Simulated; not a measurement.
CuPd:

```
CELL_PARAMETERS angstrom
1.35458 0.78207 4.21895
-1.35458 0.78207 4.21895
0.00000 -1.56413 4.21895
ATOMIC_POSITIONS crystal
Pd 0.50000 0.50000 0.50000
Cu 0.00000 0.00000 0.00000
```

The cell comes from a database or a generator and needn't be the stable form of this composition.

```yaml
Program: an electronic-structure code
Task: relaxation of cell and atoms
Functional: PBEsol
Potentials_or_basis: built-in PAW
Cutoff: "420 eV (not typed: the program's choice for these potentials)"
k_mesh: 11 × 11 × 11
Occupations: fermi-dirac, width 0.05 eV
Spin: no spin polarisation
```

At the start: volume 13.41 Å³/atom.

Task: Where does the relaxation end?

Result: It ends after 5 steps and the volume is 13.10 Å³/atom (-2.3 %); space group R-3m (No. 166, to 0.05 Å).

Step by step:
```csv
step,energy change (eV),largest force (eV/Å),volume (Å³)
1,0.0000,0.0000,26.82
2,-0.0086,0.0000,26.15
3,-0.0086,0.0000,26.20
4,-0.0086,0.0000,26.20
5,-0.0083,0.0000,26.20
```

Final structure:
```
Pd Cu
1.0
     1.34110    0.77429    4.20567
    -1.34110    0.77429    4.20567
     0.00000   -1.54857    4.20567
Pd Cu
1 1
Direct
  0.50000 0.50000 0.50000
  0.00000 0.00000 0.00000
```

Caveat: the plane-wave basis is chosen anew once the cell has moved, so the energies of steps on either side of that aren't comparable; the PAW data sets come from PBE, with cores solved anew for the run's functional, which leaves a small shift of forces and pressure.

The PBEsol cell relaxation behind this (2 atoms in its input) took 14 s on 2 threads of Arm Neoverse V2, with a peak memory of 0.37 GiB. The command was `dft run input.yaml --threads 2 --pin off --max-ram 5632MiB --backend cpu --events-out ev --progress --plain --runs-dir out`. The host was shared with other jobs. The program was a development build.
